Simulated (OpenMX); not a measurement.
AlPt in OpenMX: convergence with ElectronicTemperature

Input of the first run (ElectronicTemperature 3000 K); the others differ in this setting and in those tied to it:

Contents of AlPt.dat:

```
System.CurrrentDirectory             ./
System.Name                          AlPt
DATA.PATH                            ./DFT_DATA13
level.of.stdout                      1
level.of.fileout                     1
Species.Number                       2
<Definition.of.Atomic.Species
  Pt  Pt7.0-s3p2d2           Pt_PBE13
  Al  Al7.0-s2p1d1           Al_PBE13
Definition.of.Atomic.Species>

Atoms.Number                         2
Atoms.SpeciesAndCoordinates.Unit     FRAC
<Atoms.SpeciesAndCoordinates
    1  Pt    0.5224930000    0.5189030000    0.4878900000   8.000  8.000
    2  Al   -0.0006750000   -0.0090540000   -0.0094150000   1.500  1.500
Atoms.SpeciesAndCoordinates>

Atoms.UnitVectors.Unit               Ang
<Atoms.UnitVectors
     3.0915460000    0.0000000000    0.0000000000
     0.0000000000    3.0915460000    0.0000000000
     0.0000000000    0.0000000000    3.0915460000
Atoms.UnitVectors>

scf.XcType                           GGA-PBE
scf.SpinPolarization                 off
scf.ElectronicTemperature            3000.0
scf.energycutoff                     400.0
scf.maxIter                          100
scf.EigenvalueSolver                 band
scf.Kgrid                            7 7 7
scf.Mixing.Type                      rmm-diisk
scf.Init.Mixing.Weight               0.05
scf.Min.Mixing.Weight                0.001
scf.Max.Mixing.Weight                0.3
scf.Mixing.History                   25
scf.Mixing.StartPulay                8
scf.criterion                        1.0e-8
scf.stress.tensor                    on
MD.Type                              nomd
```

Potentials or basis: OpenMX 2013 PBE set, Pt7.0-s3p2d2, Al7.0-s2p1d1, grid cutoff 400 Ry.

Launch:

```console
$ openmx AlPt.dat -nt 1 > AlPt.std
```

The cell isn't the ideal one: atoms moved at random, drawn with an rms of 0.1 Å.

The cell comes from a database or a generator and needn't be the stable form of this composition.

Hardware: 1 thread of Arm Neoverse V2 (shared host).

```csv
ElectronicTemperature,"energy less the tightest run, at zero smearing (meV/atom)",pressure (GPa),largest force (eV/Å),SCF cycles,CPU time (s),peak memory (GiB)
3000 K,4.94,2.66,0.558,17,58,0.66
2000 K,1.76,2.45,0.556,17,58,0.66
1200 K,-0.37,2.32,0.554,17,58,0.66
800 K,-0.57,2.29,0.554,16,56,0.66
500 K,-0.44,2.29,0.554,17,58,0.66
300 K,-0.24,2.28,0.553,17,57,0.66
150 K,-0.07,2.28,0.553,17,58,0.66
75 K,0.00,2.28,0.552,18,60,0.66
```

Against the tightest run, the energy stays within 1 meV/atom from 1200 K on; the pressure stays within 0.1 GPa from 1200 K on; the largest force stays within 0.005 eV/Å from 2000 K on. The tightest run that finished is the yardstick and may itself not be fully converged.

Caveat, for the tightest run too: the basis of atomic orbitals isn't converged, which shifts pressures, moduli and gaps. The run has no spin-orbit coupling, so splittings on Pt are missing.
